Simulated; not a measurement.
## Calculated Cl-37 NMR of the central transition for Ba7Cl2F12

Cell: a Materials Project structure (computed, not necessarily an observed phase).

Space group P-6 (No. 174); a = 10.6844, c = 4.1829 Å, γ = 120.00°.

```csv
site,Wyckoff,site symmetry,x,y,z
Ba1,3k,m..,0.6214,0.5531,0.5000
Ba4,3j,m..,0.7430,0.9663,0.0000
Ba7,1c,-6..,0.3333,0.6667,0.0000
Cl8,1b,-6..,0.0000,0.0000,0.5000
Cl9,1e,-6..,0.6667,0.3333,0.0000
F10,3k,m..,0.3829,0.2796,0.5000
F13,3k,m..,0.5488,0.7647,0.5000
F16,3j,m..,0.7640,0.7290,0.0000
F19,3j,m..,0.4545,0.5108,0.0000
```

One atom of each set is listed.

The numbers come from a DFT calculation (r2SCAN, plane waves and PAW, scalar-relativistic, 500 eV cutoff, Γ-centred 3×3×5 k-points, Fermi–Dirac smearing 0.02 eV).

Cl-37 has I = 3/2 and Q = -63.93 mb (Pyykkö 2018); at 9.4 T its Larmor frequency is ν₀ = 32.7 MHz. Only the quadrupole interaction is simulated: positions count from each site's isotropic chemical shift, and J coupling is left out, as are shift anisotropy and dipolar coupling, which fast spinning averages.

The Cl sites: Cl8 (1 atom; 6 Ba at 3.33 Å); Cl9 (1 atom; 6 Ba at 3.35 Å).

Fitted components of the simulated spectrum:

```csv
component,|C_Q| (MHz),η
A,1.14,0.00
B,1.66,0.00
```

**Question.** Which site most likely gives which component?

**Answer.** By the calculation, A is Cl8, B is Cl9. An axis of threefold or higher order runs through Cl8 and Cl9, so V_zz lies along it and η is zero. Like point charges on the first shell alone (each adding as 1/d³) would put Cl8 above Cl9: the covalent part of each bond and the atoms beyond the first shell count as well.

Without spin–orbit coupling (the program notes it for Ba) the gradients can shift by some per cent, and by up to a factor of two, as the program warns.

Cost: the run behind this (21 atoms in its input) needed 2.1 min of wall time on one thread of Arm Neoverse V2. The command was `dft run input.yaml --threads 1 --pin off --max-ram 2560MiB --backend cpu --events-out ev --progress --plain --runs-dir out`. The host was shared, so the time is rough. The program was a development build.
